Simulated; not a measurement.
## Vibrations of RbH (Fm-3m) by finite displacements

```xyz
2
Lattice="0.0000 2.9619 2.9619 2.9619 0.0000 2.9619 2.9619 2.9619 0.0000" Properties=species:S:1:pos:R:3 pbc="T T T"
Rb    0.0000    0.0000    0.0000
H     2.9619    2.9619    2.9619
```

Computed, not measured; unless marked otherwise by PBEsol, all-electron LAPW, scalar-relativistic. k mesh 6×6×6, fixed occupations, basis error target 0.5 meV/atom. The cell was relaxed by PAW under this functional, which moved its volume by -6 % from the database entry's.

Atoms are displaced by 0.01 Å in the smallest supercells that hold the wave vectors of a 2×2×2 mesh. Negative values stand for unstable modes. The zone centre has no LO-TO term.

(1) What are the phonon energies at the solved wave vectors, in cm⁻¹?

(2) Is the structure dynamically stable at these wave vectors?

(3) How do the optical zone-centre modes decompose, and which are active?

(4) How well do frozen-core PAW files reproduce these all-electron values?

(5) The cell is scaled evenly to 51.191 and 52.751 Å³ (from 51.971), with free atoms relaxed and the shape held. What are the mode Grüneisen parameters γ = −d ln ω/d ln V?

(6) Linear response on PAW files adds the field. What are the dielectric tensor, the Born charges and the LO shift?

## Answers

(1) 

| q | point | modes (cm⁻¹) |
| --- | --- | --- |
| 0.000 0.000 0.000 | Gamma | 432.9 (×3) |
| 0.500 0.000 0.000 | L | 52.4 (×2), 92.9, 501.8 (×2), 723.6 |
| 0.500 0.500 0.000 | X | 52.4 (×2), 88.8, 482.2 (×2), 577.3 |

(2) Yes, no mode is unstable there; wave vectors off this mesh aren't tested.

(3) Point group m-3m: Γ_opt = T1u.

| label | cm⁻¹ | activity | mostly |
| --- | --- | --- | --- |
| T1u | 432.9 | IR | H (99 %) |

(4) With a cutoff of 420 eV and displacements of 0.0025 Å, the r.m.s. difference over the modes is 0.3 cm⁻¹; the largest difference is 432.3 (PAW) against 432.9 cm⁻¹ (LAPW).

(5) For the highest mode, 733.3 cm⁻¹ in the small cell and 714.3 in the large one give γ ≈ 0.87. From the change of the dynamical matrix on each mode:

```tsv
point	cm⁻¹	γ
Gamma	432.9	1.92
L	52.4	1.61
L	92.9	0.76
L	501.8	1.69
L	723.6	0.88
X	52.4	-0.14
X	88.8	1.03
X	482.2	1.47
X	577.3	0.93
```

Weighted by the modes' heat capacities at 300 K, the mean on this mesh is 1.12; it moves with the q mesh, and a coarse one overweights the zone boundary. Rows under −0.05 (1 here) are modes that soften under compression and pull towards negative thermal expansion.

(6) ε∞ = (2.96, 2.96, 2.96) along x, y, z with local fields. Born charges (xx, yy, zz): Rb1 (1.03, 1.03, 1.03); H2 (-1.03, -1.03, -1.03). The highest zone-centre mode lies at 432.3 cm⁻¹ without the macroscopic field and at 728.1 cm⁻¹ with it, for q along x. Lyddane-Sachs-Teller then gives ε₀ = ε∞ (ω_LO/ω_TO)² = 8.39. With the ions free to follow the field, the program's ε₀ is (8.39, 8.39, 8.39).

Limits of these numbers: the frozen-core PAW files of the compared runs were fitted under PBE, their cores solved anew for this functional; semilocal gaps are low, and ε∞ tends to come out large.

Timing: 3 of the runs behind this (PBEsol phonon) took 14 to 70 s of wall time each, on one thread of Arm Neoverse V1. Launch command: `dft run input.yaml --threads 1 --pin off --max-ram 3072MiB --backend cpu --events-out ev --progress --plain --runs-dir out`. The hosts were shared with other jobs. The program was a development build.
